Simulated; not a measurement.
**AlP: Fe on an Al site**

Theory: DFT PBE, scalar-relativistic, plane waves, PAW. Settings: 420 eV cutoff, 2×2×2 k-mesh, Gaussian smearing of 0.01 eV, collinear spin.

Host crystal, relaxed:

```
CELL_PARAMETERS angstrom
3.88762 0.00000 0.00000
-1.94381 3.36678 0.00000
0.00000 0.00000 6.38084
ATOMIC_POSITIONS crystal
Al 0.33333 0.66667 0.00005
Al 0.66667 0.33333 0.50005
P 0.33333 0.66667 0.37495
P 0.66667 0.33333 0.87495
```

Supercell of 16 atoms, rows in host cell vectors: 0 0 1; 0 -2 0; 2 2 0. Atoms relax at the host's cell, keeping the symmetry that the supercell leaves at the site. The cell is small, so energies carry finite-size errors of tenths of an eV. The host's Kohn–Sham gap is 1.96 eV. Atoms are taken from and returned to the elements' standard states. Charged cells are corrected for image charges with the computed static dielectric tensor (mean 10.5) and aligned with the host's potential at far atoms (alignment terms reach 0.21 eV; the program doubts the alignment in some charges, where it is up to 0.21 eV). No band-filling term is added, and the Fermi level counts from the host's valence band top.

Defect: Fe on an Al site at (0.333, 0.667, 0.000) of the host cell.

(1) What is the formation energy of the neutral defect?

(2) Does the neutral defect carry a moment, and how do its surroundings relax?

(3) Charges +1, 0, -1 were computed. Which is stable where in the gap?

Answers

(1) 2.25 eV.

(2) It changes the cell's moment by 4.50 μB (a fraction, from partly filled bands). The nearest neighbours before are 3 P at 2.38 Å, 1 P at 2.39 Å; after relaxation the atoms near the site are 1 P at 2.33 Å, 3 P at 2.35 Å; the largest move is 0.05 Å.

(3) Among the charges computed the stable one is +1 at the valence band top, changing to 0 at 0.11 eV, changing to -1 at 0.99 eV. In charge 0, -1 the cell has partly filled bands: a level of the defect may be part filled, the carrier may sit in the host's bands, or levels may cross between the k points, so transitions that involve it are doubtful. Levels between neighbouring charges: (+1/0) 0.11 eV, (0/-1) 0.99 eV.

Time and hardware: 7 of the runs behind this took 1.9 to 25 s of wall time each (median 18 s), on 1 to 4 threads of Arm Neoverse N1 (where recorded). For example: PBE single point, 3 s on 4 threads; PBE relaxation (3 runs), 21 to 25 s each on 4 threads. Launch command of the longest: `dft run input.yaml --threads 4 --pin off --max-ram 8192MiB --backend cpu --events-out ev --progress --plain --runs-dir out`. This isn't a like-for-like benchmark. Some machines were shared, so the times are rough. The program was a development build.
